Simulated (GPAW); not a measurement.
Runs of GPAW 26.7.0 on AlPt. The structure is cubic, space group P2_13 (No. 198). The conventional cell has a = 4.879 Å, b = 4.879 Å, c = 4.879 Å, α = 90.00°, β = 90.00°, γ = 90.00°. Around Pt (site symmetry 3) lie 7 Al at 2.60 to 2.63 Å. Al (site symmetry 3) is surrounded by 7 Pt at 2.60 to 2.63 Å. The cell is a database's computed one.

| task | level | potentials or basis | U | cell | optimizer | fmax | max steps | convergence | gap on the mesh (eV) | pressure (GPa) | largest force (eV/Å) |
| --- | --- | --- | --- | --- | --- | --- | --- | --- | --- | --- | --- |
| single point | PBEsol | PAW data sets generated in the run's folder for this functional, pw | - | as given | - | - | - | - | none | -0.6 | 0.08 |
| single point | PBEsol+U | PAW data sets generated in the run's folder for this functional, pw | Pt d U = 3 eV | as given | - | - | - | - | none | (a) | 0.08 |
| single point | PBEsol+U | PAW data sets generated in the run's folder for this functional, pw | Pt d U = 5 eV | as given | - | - | - | - | none | -4.8 | 0.07 |
| single point | PBEsol+U | PAW data sets generated in the run's folder for this functional, pw | Pt d U = 2 eV | as given | - | - | - | - | none | -2.4 | 0.08 |
| relaxation of the atoms | PBE | GPAW PAW data sets (gpaw-data 1.2.1), pw | - | atoms relaxed | BFGS | 0.02 eV/Å | 60 | density=1e-05 forces=0.0001 | none | - | - |
| single point | PBEsol+U | PAW data sets generated in the run's folder for this functional, pw | Pt d U = 4 eV | as given | - | - | - | - | none | (b) | 0.07 |
| single point | PBEsol+U | PAW data sets generated in the run's folder for this functional, pw | Pt d U = 6 eV | as given | - | - | - | - | none | -5.6 | 0.08 |
| single point | PBEsol+U | PAW data sets generated in the run's folder for this functional, pw | Pt d U = 8 eV | as given | - | - | - | - | none | (c) | 0.10 |

Alike in all rows: no spin polarisation; k mesh 5 × 5 × 5; cutoff (eV) 600; smearing fermi-dirac 0.05 eV.

Estimate the missing entries.

(a) -3.2; (b) -4.0; (c) -6.8.

Caveats: U without spin polarisation on a metal has little footing (some runs); the U is typed as a test and isn't derived for this compound (some runs); the density grid can change from cell to cell, which puts small steps into energies and stress (some runs); the real-space grid changes only in steps as the cell moves (some runs).

A k mesh can miss the band edges, and the runs leave out spin-orbit coupling on Pt.

A gap of «none» marks a metal or a gap under the smearing width.

Wall time of the runs with 8 atoms in the input: PBEsol+U single point (6 runs), 1.9 to 2.4 min each; PBEsol single point, 2.1 min; PBE relaxation, 4.2 min. They ran on one thread of Arm Neoverse V2. The times give a sense of scale, and aren't a controlled comparison. The hosts were shared, so the times are rough.
